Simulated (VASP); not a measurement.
**Zn15O16 (a cell with a defect): single point with PBEsol**

Zn15O16 (a cell with a defect):

```
Zn O
1.0
     6.49880    0.00000    0.00000
    -3.24940    5.62813    0.00000
     0.00000    0.00000   10.40760
Zn O
15 16
Direct
  0.16667 0.33333 0.50000
  0.16667 0.83333 0.00000
  0.16667 0.83333 0.50000
  0.66667 0.33333 0.00000
  0.66667 0.33333 0.50000
  0.66667 0.83333 0.00000
  0.66667 0.83333 0.50000
  0.33333 0.16667 0.25000
  0.33333 0.16667 0.75000
  0.33333 0.66667 0.25000
  0.33333 0.66667 0.75000
  0.83333 0.16667 0.25000
  0.83333 0.16667 0.75000
  0.83333 0.66667 0.25000
  0.83333 0.66667 0.75000
  0.16667 0.33333 0.19105
  0.16667 0.33333 0.69105
  0.16667 0.83333 0.19105
  0.16667 0.83333 0.69105
  0.66667 0.33333 0.19105
  0.66667 0.33333 0.69105
  0.66667 0.83333 0.19105
  0.66667 0.83333 0.69105
  0.33333 0.16667 0.44105
  0.33333 0.16667 0.94105
  0.33333 0.66667 0.44105
  0.33333 0.66667 0.94105
  0.83333 0.16667 0.44105
  0.83333 0.16667 0.94105
  0.83333 0.66667 0.44105
  0.83333 0.66667 0.94105
```

```yaml
Program: VASP 6.6.1
Task: single point
Functional: PBEsol
Potentials_or_basis: VASP PAW PBE potentials, release 64 (Zn, O)
Cutoff: 450 eV
k_mesh: 3 × 3 × 2
Occupations: gaussian, width 0.03 eV
Spin: collinear spin, ferromagnetic start
Starting_moments: "[0.0, 0.0, 0.0, 0.0, 0.0, 0.0, 0.0, 0.0, 0.0, 0.0, 0.0, 0.0, 0.0, 0.0, 0.0, 0.5, 0.0, 0.0, 0.0, 0.0, 0.0, 0.0, 0.0, 0.0, 0.5, 0.0, 0.5, 0.0, 0.5, 0.0, 0.0] μB"
```

- Largest force: 0.979 eV/Å
- Band gap on the k mesh: none (metal or under the smearing width)
- Net moment: 1.75 μB per cell
- Site moments: Zn +0.00, +0.04, +0.01; O +0.21, +0.03, +0.01, +0.02, +0.31, +0.00 μB
- Valence electrons inside the program's atomic spheres: Zn 10.86, 10.83, 10.85; O 4.91, 4.99, 4.89

Forces in eV/Å, atoms in the order of the input:
```
Zn   0.000  0.000  0.095
Zn   0.258  0.148 -0.209
Zn  -0.016 -0.009  0.068
Zn   0.000 -0.297 -0.209
Zn   0.000  0.018  0.068
Zn  -0.258  0.149 -0.209
Zn   0.016 -0.009  0.068
Zn  -0.468  0.270 -0.478
Zn  -0.229  0.132  0.685
Zn   0.000 -0.540 -0.478
Zn   0.000 -0.264  0.686
Zn   0.468  0.270 -0.478
Zn   0.229  0.132  0.686
Zn   0.000  0.000 -0.123
Zn   0.000  0.000  0.187
O    0.000  0.000  0.955
O    0.000  0.000 -0.379
O   -0.006 -0.004  0.113
O   -0.024 -0.014 -0.199
O    0.000  0.007  0.113
O    0.000  0.028 -0.199
O    0.006 -0.004  0.113
O    0.024 -0.014 -0.199
O    0.049 -0.028  0.013
O    0.821 -0.474 -0.245
O    0.000  0.057  0.013
O    0.000  0.948 -0.245
O   -0.049 -0.028  0.013
O   -0.821 -0.474 -0.245
O    0.000  0.000  0.006
O    0.000  0.000  0.011
```

Levels at points of the mesh, in eV from the Fermi level:
Spin up:
```tsv
k point	band 137	band 138	band 139	band 140	band 141	band 142
(0.00, 0.00, 0.00)	-0.05	0.04	0.04	1.04	3.52	3.77
(0.00, 0.00, 0.50)	-0.12	-0.02	-0.02	1.91	2.33	4.71
```
Spin down:
```tsv
k point	band 134	band 135	band 136	band 137	band 138	band 139	band 140	band 141
(0.00, 0.00, 0.00)	-0.30	-0.04	-0.04	0.13	0.37	0.37	1.09	3.58
(0.00, 0.00, 0.50)	-0.33	-0.31	0.00	0.00	0.35	0.35	2.00	2.38
```

Run time: 7.8 min on 4 MPI ranks on Intel(R) Xeon(R) 6975P-C (Granite Rapids) (shared host), peak memory 1.8 GiB a rank.

Caveat: the k mesh is coarse (spacing up to 0.37 Å⁻¹), so the values aren't converged; the PAW data sets were made with another functional, which shifts forces and pressure a little.
